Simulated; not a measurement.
# K4Br2O: a short molecular-dynamics run

A trajectory of K4Br2O, a database structure with 7 atoms that was not relaxed first: 30 steps of 1 fs under a Langevin thermostat at 100 K.

All numbers below are computed with an electronic-structure code (DFT PBE, plane waves, PAW, scalar-relativistic, no spin polarisation).

**1. The starting structure**

The cell holds 7 atoms (Br2K4O): a = 5.218 Å, b = 5.218 Å, c = 9.157 Å, α = 73.45°, β = 73.45°, γ = 90.00°.

Coordinates:

```
K O Br
1.0
     0.00000    5.21784    0.00000
     5.21784    0.00000    0.00000
     2.60892    2.60892   -8.38049
K O Br
4 1 2
Direct
  0.50000 0.00000 0.00000
  0.00000 0.50000 0.00000
  0.15530 0.15530 0.68940
  0.84470 0.84470 0.31060
  0.00000 0.00000 0.00000
  0.35390 0.35390 0.29220
  0.64610 0.64610 0.70780
```

**2. Dynamics**

The input, input.yaml:

```yaml
crystal:
  lattice:
    - [0.0, 5.21784, 0.0]
    - [5.21784, 0.0, 0.0]
    - [2.60892, 2.60892, -8.38049]
  atoms:
    - { symbol: K, position: [0.5, 0.0, 0.0] }
    - { symbol: K, position: [0.0, 0.5, 0.0] }
    - { symbol: K, position: [0.1553, 0.1553, 0.6894] }
    - { symbol: K, position: [0.8447, 0.8447, 0.3106] }
    - { symbol: O, position: [0.0, 0.0, 0.0] }
    - { symbol: Br, position: [0.3539, 0.3539, 0.2922] }
    - { symbol: Br, position: [0.6461, 0.6461, 0.7078] }
kpoints:
  mp_grid: { grid: [3, 3, 2] }
magnetization:
  spin_polarized: false
scf:
  occupations: { method: cold, width: 0.15 }
hamiltonian:
  pseudopotentials: { kind: paw }
  xc: pbe
basis:
  ecutwfc: 420
md:
  timestep: 1.0
  n_steps: 30
  ensemble: nvt_langevin
  temperature: 100.0
  initial_velocities: maxwell_boltzmann
  seed: 176396
```

Run with:

```console
$ dft run input.yaml --threads 2 --pin off --max-ram 2560MiB --backend cpu --events-out ev --progress --plain --runs-dir out
```

The program printed:

```text
Warning: md: disabling space-group detection — thermal motion breaks the input geometry's symmetry, so no spatial operation reduces the k-mesh or symmetrises the density; time reversal is kept, so that k and −k are solved as one point where they differ and the mesh holds both, and exact exchange and, on two spinor components, a DFT+U term hold to it where the run has them: on two components no moment then forms, and a state that bears one, which a typed moment (crystal.atoms[].spin; refused beside efield: under a hybrid functional) reaches, can lie lower, under hf by electronvolts; crystal.symmetry.detect: false (a key that needs symmetry detection or time reversal refuses this as the deck is read) with time_reversal: false beside it drops time reversal too
Warning: RAYON_NUM_THREADS=2 ignored (pool sized by the plan → 2); use --threads N
Engine: dft, aarch64-unknown-linux-gnu
Pseudopotentials: kind: paw
Pseudopotential: K, paw, valence charge 9, recommended cutoff 420 eV (normal), K.paw
Pseudopotential: O, paw, valence charge 6, recommended cutoff 420 eV (normal), O.paw
Pseudopotential: Br, paw, valence charge 7, recommended cutoff 420 eV (normal), Br.paw
Functional definition: PBE
  parameter kappa = 0.804
  parameter beta = 0.06672455060314922
  exchange = pbe_x(kappa = kappa, mu = beta*pi^2/3)
  correlation = pbe_c(beta = beta)
Crystal: 7 atoms, lattice volume = 228.166 Å³
Basis set: ecut = 420 eV, 4493 PW (Γ), exchange–correlation on 72×72×128 points (8 copies of the dense FFT grid, shifted against one another)
Bands: 35, of which v1, the nominal top of the filled ones, is band 28 counted from 1 (27 counted from 0)
Symmetry: 1 space group operations
k-points: 10 of 18 (time reversal used)
Non-local potential: K, projectors of the file, l = 0: 3, l = 1: 2, l = 2: 2
Non-local potential: O, projectors of the file, l = 0: 2, l = 1: 2, l = 2: 1
Non-local potential: Br, projectors of the file, l = 0: 2, l = 1: 2, l = 2: 2
PAW form: soft (Blöchl's): semilocal exchange-correlation on the pseudo side does not see the compensation charge
PAW one-centre angular grid: K, 110 points (default); XC on 64 Gauss nodes
PAW one-centre angular grid: O, 110 points (default); XC on 64 Gauss nodes
PAW one-centre angular grid: Br, 110 points (default); XC on 64 Gauss nodes
Initial density: superposition of atomic densities (neutral atoms: chi_scale 0, normalization atom), corrected by the library's trained network
Initial wavefunctions: pseudopotential atomic-orbital guess
Functional: x = pbe(κ = 0.804, μ = 0.2195149727645171), c = pbe(β = 0.06672455060314922)
SCF iter   1: F=—  HF=-12292.698157 eV  |F-HF|=—  |Δ(HF+E_count)|=         —  Δρ=9.82e-4  dr2=2.71e-3  ethr=1.77e-3  ⟨swp⟩=9.7  Hψ=1829  notcnv=0
preconditioner: auto → Resta (q_TF=auto, 2.159 Å⁻¹)  ε∞=2.5  [insulator: Δε(μ)=0.940 eV  Ē_g=13.700 eV  σ=0.150 eV  W_gap=1.00  n_scr=32 (ndim 8)  ℏωp=17.0 eV  f_vac=0.124  D(μ)=0.00/eV (n_scr^D=0)  ε∞_Penn≈2.5]
SCF iter   2: F=—  HF=-12292.697819 eV  |F-HF|=—  |Δ(HF+E_count)|=   3.67e-4  S|Δr|=   8.37e-5  Δρ=8.26e-4  dr2=1.28e-3  ethr=4.83e-6  ⟨swp⟩=2.2  Hψ=683  notcnv=0  defer=1
SCF iter   3: F=—  HF=-12292.697725 eV  |F-HF|=—  |Δ(HF+E_count)|=   8.22e-5  S|Δr|=   3.25e-5  Δρ=2.50e-4  dr2=1.82e-4  ethr=2.29e-6  ⟨swp⟩=2.0  Hψ=499  notcnv=0  defer=1
SCF iter   4: F=—  HF=-12292.697943 eV  |F-HF|=—  |Δ(HF+E_count)|=   2.19e-4  S|Δr|=   2.86e-6  Δρ=7.41e-5  dr2=1.37e-5  ethr=3.25e-7  ⟨swp⟩=2.1  Hψ=556  notcnv=0  defer=1
SCF iter   5: F=—  HF=-12292.697881 eV  |F-HF|=—  |Δ(HF+E_count)|=   6.18e-5  S|Δr|=   7.67e-7  Δρ=2.17e-5  dr2=1.45e-6  ethr=2.45e-8  ⟨swp⟩=2.0  Hψ=559  notcnv=0  defer=1
SCF iter   6: F=—  HF=-12292.698037 eV  |F-HF|=—  |Δ(HF+E_count)|=   1.56e-4  S|Δr|=   3.98e-7  Δρ=5.19e-6  dr2=6.47e-8  ethr=2.60e-9  ⟨swp⟩=2.0  Hψ=528  notcnv=0  defer=1
SCF iter   7: F=-12292.698037 eV  HF=-12292.698037 eV  |F-HF|=5.56e-9  |Δ(HF+E_count)|=   1.87e-7  S|Δr|=   1.38e-7  Δρ=9.14e-7  dr2=3.23e-9  ethr=1.25e-11  ⟨swp⟩=3.2  Hψ=1513  notcnv=0
Mixer restart at iter 7: flushing history
SCF iter   8: F=—  HF=-12292.698061 eV  |F-HF|=—  |Δ(HF+E_count)|=         —  Δρ=3.15e-7  dr2=3.88e-10  ethr=5.78e-12  ⟨swp⟩=2.0  Hψ=547  notcnv=0  defer=1
SCF iter   9: F=-12292.698061 eV  HF=-12292.698061 eV  |F-HF|=2.36e-11  |Δ(HF+E_count)|=  3.58e-10  S|Δr|=  3.72e-10  Δρ=2.72e-7  dr2=1.82e-10  ethr=1.00e-12  ⟨swp⟩=3.0  Hψ=910  notcnv=0
SCF 1 converged in 9 iterations: F = -12292.698061 eV  dr2 = 1.82e-10
md step     0: t =     0.00 fs  T =    85.7 K  F+E_penalty+E_count = -12292.69806175 eV  E_kin = 0.077556 eV  (9 SCF iters)
[... 14 lines left out ...]
md step     1: t =     1.00 fs  T =    85.1 K  F+E_penalty+E_count = -12292.69809098 eV  E_kin = 0.076958 eV  (8 SCF iters)
[... 12 lines left out ...]
md step     2: t =     2.00 fs  T =    92.5 K  F+E_penalty+E_count = -12292.69803110 eV  E_kin = 0.083671 eV  (8 SCF iters)
[... 1 line left out ...]
md step     3: t =     3.00 fs  T =    94.7 K  F+E_penalty+E_count = -12292.69788789 eV  E_kin = 0.085710 eV  (8 SCF iters)
md step     4: t =     4.00 fs  T =    94.7 K  F+E_penalty+E_count = -12292.69763727 eV  E_kin = 0.085715 eV  (8 SCF iters)
md step     5: t =     5.00 fs  T =    91.6 K  F+E_penalty+E_count = -12292.69728656 eV  E_kin = 0.082901 eV  (7 SCF iters)
md step     6: t =     6.00 fs  T =    95.6 K  F+E_penalty+E_count = -12292.69686256 eV  E_kin = 0.086503 eV  (6 SCF iters)
md step     7: t =     7.00 fs  T =    86.2 K  F+E_penalty+E_count = -12292.69632913 eV  E_kin = 0.077955 eV  (7 SCF iters)
md step     8: t =     8.00 fs  T =    82.3 K  F+E_penalty+E_count = -12292.69566330 eV  E_kin = 0.074431 eV  (6 SCF iters)
md step     9: t =     9.00 fs  T =    92.4 K  F+E_penalty+E_count = -12292.69484188 eV  E_kin = 0.083570 eV  (6 SCF iters)
md step    10: t =    10.00 fs  T =    92.0 K  F+E_penalty+E_count = -12292.69386280 eV  E_kin = 0.083202 eV  (8 SCF iters)
md step    11: t =    11.00 fs  T =    92.2 K  F+E_penalty+E_count = -12292.69275493 eV  E_kin = 0.083396 eV  (6 SCF iters)
md step    12: t =    12.00 fs  T =    94.7 K  F+E_penalty+E_count = -12292.69143867 eV  E_kin = 0.085674 eV  (7 SCF iters)
md step    13: t =    13.00 fs  T =    86.3 K  F+E_penalty+E_count = -12292.68987749 eV  E_kin = 0.078122 eV  (6 SCF iters)
md step    14: t =    14.00 fs  T =    77.6 K  F+E_penalty+E_count = -12292.68826131 eV  E_kin = 0.070218 eV  (6 SCF iters)
md step    15: t =    15.00 fs  T =    72.7 K  F+E_penalty+E_count = -12292.68668683 eV  E_kin = 0.065793 eV  (6 SCF iters)
md step    16: t =    16.00 fs  T =    72.7 K  F+E_penalty+E_count = -12292.68507638 eV  E_kin = 0.065796 eV  (6 SCF iters)
md step    17: t =    17.00 fs  T =    69.0 K  F+E_penalty+E_count = -12292.68340719 eV  E_kin = 0.062416 eV  (7 SCF iters)
md step    18: t =    18.00 fs  T =    72.9 K  F+E_penalty+E_count = -12292.68169518 eV  E_kin = 0.065944 eV  (6 SCF iters)
md step    19: t =    19.00 fs  T =    68.8 K  F+E_penalty+E_count = -12292.67998471 eV  E_kin = 0.062236 eV  (7 SCF iters)
md step    20: t =    20.00 fs  T =    73.9 K  F+E_penalty+E_count = -12292.67826278 eV  E_kin = 0.066844 eV  (7 SCF iters)
md step    21: t =    21.00 fs  T =    75.0 K  F+E_penalty+E_count = -12292.67644093 eV  E_kin = 0.067867 eV  (6 SCF iters)
md step    22: t =    22.00 fs  T =    76.8 K  F+E_penalty+E_count = -12292.67462618 eV  E_kin = 0.069496 eV  (7 SCF iters)
md step    23: t =    23.00 fs  T =    77.1 K  F+E_penalty+E_count = -12292.67281010 eV  E_kin = 0.069741 eV  (6 SCF iters)
md step    24: t =    24.00 fs  T =    87.7 K  F+E_penalty+E_count = -12292.67080452 eV  E_kin = 0.079361 eV  (7 SCF iters)
md step    25: t =    25.00 fs  T =    89.8 K  F+E_penalty+E_count = -12292.66868860 eV  E_kin = 0.081298 eV  (6 SCF iters)
md step    26: t =    26.00 fs  T =    81.4 K  F+E_penalty+E_count = -12292.66672068 eV  E_kin = 0.073651 eV  (7 SCF iters)
md step    27: t =    27.00 fs  T =    79.6 K  F+E_penalty+E_count = -12292.66495664 eV  E_kin = 0.071981 eV  (6 SCF iters)
md step    28: t =    28.00 fs  T =    78.2 K  F+E_penalty+E_count = -12292.66331439 eV  E_kin = 0.070734 eV  (6 SCF iters)
md step    29: t =    29.00 fs  T =    82.5 K  F+E_penalty+E_count = -12292.66184424 eV  E_kin = 0.074658 eV  (7 SCF iters)
[... 11 lines left out ...]
md step    30: t =    30.00 fs  T =    70.2 K  F+E_penalty+E_count = -12292.66063551 eV  E_kin = 0.063499 eV  (6 SCF iters)
SCF converged after 6 iterations
Stability not checked: this state was not tested for a lower state beside it, because cold or Methfessel-Paxton smearing, or corrected tetrahedra, fill the levels in a way that the test cannot read (fill_not_monotonic; see scf.lower_state_search)
Free energy (F): -12292.660631 eV
F+E_penalty+E_count: -12292.660636 eV  (lagrangian_ev)
Harris-Foulkes:  -12292.660631 eV  (|F-HF|=5.91e-10)
Internal energy: -12292.660631 eV  (E = F + TS)
E sigma→0 (E₀):  -12292.660631 eV
Entropy (-TS):   0.000000 eV (0.000 meV/atom)
Fermi energy:    4.585263 eV
Step filling:    the computed levels leave a gap of 1.0283 eV = 6.9 smearing widths at the electron count; against every level under it full and every level over it empty, smearing changes F+E_penalty+E_count by -4.97e-7 meV and its σ→0 estimate by -3.69e-5 meV
--- Per-component energies (eV) ---
  E_band       = -486.132619
  E_kinetic    = 1460.286557
  E_local      = -3733.266808  (includes V_loc(G=0)·N_el)
  E_nonlocal   = 239.109830
  E_hartree    = 1343.095157
  E_xc         = -1146.540778
  E_vxc        = -964.769147  (∫ρ·V_xc dr)
  E_paw        = -7778.068237  (= ΣΔE_a)
  E_vpaw       = -173.685735  (= ΣTr[D̂ρ^β])
  E_aug_tail   = 0.002366  (compensation charges beyond the density's cutoff)
  E_ewald      = -2677.278718
  E_smearing   = 0.000000  (= −TS)
  E_closure    = 0.000000  (closes the sum)
  E_count      = -0.000005  (occupations off the electron count; not in F)
  Σ components = -12292.660631   (vs F -12292.660631, Δ=0.00e0)
--- Forces (eV/Å), atoms counted from 1 ---
  atom   1  K      0.03227472    -0.45353932     0.00639799
  atom   2  K     -0.05868910     0.02330736    -0.05652277
  atom   3  K      0.02255040     0.01955635     0.14199931
  atom   4  K      0.00761233     0.02770891     0.06054957
  atom   5  O      0.02198446     0.37695294    -0.13752972
  atom   6  Br    -0.03717656    -0.00153843     0.04992773
  atom   7  Br     0.01143819     0.00755500    -0.06482260
  max |Σ_I F_I| component: 5.56e-6 eV/Å
--- MD trajectory: 30 steps, t = 0.0 → 30.0 fs ---
  final state: T = 70.2 K   F+E_penalty+E_count = -12292.66063551 eV   E_kin = 0.063499 eV
```

Run time: 2.8 min. Hardware: 2 threads of Arm Neoverse N1, shared host; peak memory 0.51 GiB.

**3. What the atoms did**

The trajectory, every 2 steps (energies from step 0); msd is the mean square displacement from the start, the centre of mass held:

```csv
time (fs),T (K),potential energy change (meV/atom),msd O (Å²),msd K (Å²),msd Br (Å²)
0.0,86,0.0,0.000,0.000,0.000
2.0,92,0.0,0.000,0.000,0.000
4.0,95,0.1,0.000,0.000,0.000
6.0,96,0.2,0.000,0.000,0.000
8.0,82,0.3,0.001,0.000,0.000
10.0,92,0.6,0.001,0.000,0.000
12.0,95,0.9,0.002,0.001,0.001
14.0,78,1.4,0.003,0.001,0.001
16.0,73,1.9,0.004,0.001,0.001
18.0,73,2.3,0.004,0.001,0.001
20.0,74,2.8,0.005,0.002,0.001
22.0,77,3.3,0.006,0.002,0.001
24.0,88,3.9,0.006,0.002,0.002
26.0,81,4.5,0.006,0.003,0.002
28.0,78,5.0,0.006,0.003,0.002
30.0,70,5.3,0.006,0.004,0.002
```

time (fs), T (K) and a bar:
```
      0.0         86 ###################
      1.0         85 ###################
      3.0         95 ##############################
      4.0         95 ##############################
      5.0         92 ##########################
      7.0         86 ####################
      8.0         82 ###############
      9.0         92 ###########################
     10.0         92 ###########################
     12.0         95 ##############################
     13.0         86 ####################
     14.0         78 ##########
     16.0         73 ####
     17.0         69 
     18.0         73 #####
     20.0         74 ######
     21.0         75 #######
     22.0         77 #########
     23.0         77 #########
     25.0         90 ########################
     26.0         81 ##############
     27.0         80 ############
     29.0         83 ################
     30.0         70 #
```

**4. Snapshots as a file**

Extended XYZ, with forces in eV/Å:

```xyz
7
Lattice="0.000 5.218 0.000 5.218 0.000 0.000 2.609 2.609 -8.380" Properties=species:S:1:pos:R:3:forces:R:3 pbc="T T T" time_fs=4.0 T=95 dE=0.0004
K    -0.002    2.616   -0.007    0.002   -0.047    0.009
K     2.607    0.006    0.006    0.002   -0.001   -0.001
K     2.602    2.611   -5.780    0.004   -0.001   -0.052
K     5.218    5.215   -2.602   -0.001    0.002    0.067
O     0.000   -0.011    0.007   -0.003    0.046   -0.026
Br    2.619    2.609   -2.449   -0.006   -0.001    0.031
Br    5.213    5.214   -5.930    0.003    0.001   -0.027
7
Lattice="0.000 5.218 0.000 5.218 0.000 0.000 2.609 2.609 -8.380" Properties=species:S:1:pos:R:3:forces:R:3 pbc="T T T" time_fs=8.0 T=82 dE=0.0024
K    -0.006    2.626   -0.011    0.005   -0.107    0.013
K     2.605    0.014    0.014    0.010   -0.001   -0.006
K     2.597    2.613   -5.784    0.006   -0.001   -0.030
K     5.218    5.213   -2.599   -0.002    0.004    0.068
O     0.002   -0.024    0.014   -0.014    0.106   -0.047
Br    2.628    2.609   -2.448   -0.011   -0.003    0.031
Br    5.208    5.210   -5.928    0.006    0.002   -0.029
7
Lattice="0.000 5.218 0.000 5.218 0.000 0.000 2.609 2.609 -8.380" Properties=species:S:1:pos:R:3:forces:R:3 pbc="T T T" time_fs=11.0 T=92 dE=0.0053
K    -0.008    2.633   -0.014    0.007   -0.156    0.014
K     2.605    0.020    0.020    0.009   -0.002   -0.011
K     2.593    2.615   -5.789    0.009   -0.002   -0.009
K     5.217    5.212   -2.598   -0.001    0.005    0.066
O     0.003   -0.037    0.017   -0.018    0.159   -0.062
Br    2.634    2.610   -2.448   -0.015   -0.005    0.033
Br    5.205    5.208   -5.926    0.008    0.002   -0.032
7
Lattice="0.000 5.218 0.000 5.218 0.000 0.000 2.609 2.609 -8.380" Properties=species:S:1:pos:R:3:forces:R:3 pbc="T T T" time_fs=15.0 T=73 dE=0.0114
K    -0.011    2.644   -0.018    0.011   -0.233    0.017
K     2.605    0.023    0.028    0.008    0.002   -0.016
K     2.588    2.615   -5.795    0.012    0.000    0.020
K     5.215    5.208   -2.596    0.000    0.008    0.063
O     0.004   -0.052    0.023   -0.023    0.229   -0.086
Br    2.641    2.612   -2.450   -0.019   -0.007    0.038
Br    5.202    5.206   -5.923    0.011    0.002   -0.037
7
Lattice="0.000 5.218 0.000 5.218 0.000 0.000 2.609 2.609 -8.380" Properties=species:S:1:pos:R:3:forces:R:3 pbc="T T T" time_fs=19.0 T=69 dE=0.0181
K    -0.014    2.653   -0.023    0.015   -0.300    0.020
K     2.604    0.026    0.034    0.003    0.007   -0.021
K     2.582    2.612   -5.803    0.015    0.004    0.053
K     5.211    5.204   -2.594    0.001    0.013    0.059
O     0.004   -0.062    0.029   -0.023    0.282   -0.113
Br    2.647    2.612   -2.453   -0.023   -0.008    0.044
Br    5.199    5.203   -5.920    0.012    0.002   -0.043
7
Lattice="0.000 5.218 0.000 5.218 0.000 0.000 2.609 2.609 -8.380" Properties=species:S:1:pos:R:3:forces:R:3 pbc="T T T" time_fs=22.0 T=77 dE=0.0234
K    -0.016    2.662   -0.025    0.018   -0.348    0.017
K     2.604    0.028    0.041   -0.006    0.012   -0.030
K     2.578    2.611   -5.809    0.018    0.007    0.079
K     5.208    5.201   -2.594    0.003    0.017    0.060
O     0.003   -0.067    0.031   -0.019    0.315   -0.126
Br    2.652    2.611   -2.456   -0.026   -0.007    0.048
Br    5.198    5.203   -5.918    0.013    0.003   -0.047
7
Lattice="0.000 5.218 0.000 5.218 0.000 0.000 2.609 2.609 -8.380" Properties=species:S:1:pos:R:3:forces:R:3 pbc="T T T" time_fs=26.0 T=81 dE=0.0313
K    -0.021    2.674   -0.027    0.024   -0.413    0.012
K     2.606    0.032    0.051   -0.029    0.019   -0.044
K     2.574    2.607   -5.816    0.020    0.014    0.110
K     5.202    5.199   -2.594    0.005    0.023    0.060
O    -0.003   -0.071    0.032   -0.001    0.358   -0.134
Br    2.659    2.608   -2.459   -0.031   -0.005    0.050
Br    5.197    5.203   -5.916    0.012    0.005   -0.054
7
Lattice="0.000 5.218 0.000 5.218 0.000 0.000 2.609 2.609 -8.380" Properties=species:S:1:pos:R:3:forces:R:3 pbc="T T T" time_fs=30.0 T=70 dE=0.0374
K    -0.028    2.684   -0.030    0.032   -0.454    0.006
K     2.608    0.036    0.058   -0.059    0.023   -0.057
K     2.572    2.604   -5.825    0.023    0.020    0.142
K     5.197    5.198   -2.594    0.008    0.028    0.061
O    -0.010   -0.070    0.031    0.022    0.377   -0.138
Br    2.667    2.604   -2.460   -0.037   -0.002    0.050
Br    5.196    5.202   -5.912    0.011    0.008   -0.065
```

**5. Results**

| quantity | value |
| --- | --- |
| length | 30 steps of 1 fs |
| temperature, first and last step | 86 and 70 K |
| temperature, second half | mean 77 K, from 69 to 90 K |
| potential energy, second half | +4 meV/atom from the start |
| mean square displacement, second half | O 0.005, K 0.002, Br 0.002 Å² |

In words: Against a set 100 K the second half averages 77 K with a spread of 6 K (in equilibrium 7 atoms would scatter by about 31 K, over a far longer run); 4 meV/atom has gone into potential energy, and a thermostat that acts over some 100 fs has not made it up in 30 fs. No atom gets farther than 0.08 Å from its start, with the drift of the whole removed, against a typical distance of 2.6 Å between sites at the start. 30 fs on 7 atoms is far too short and small for converged averages.
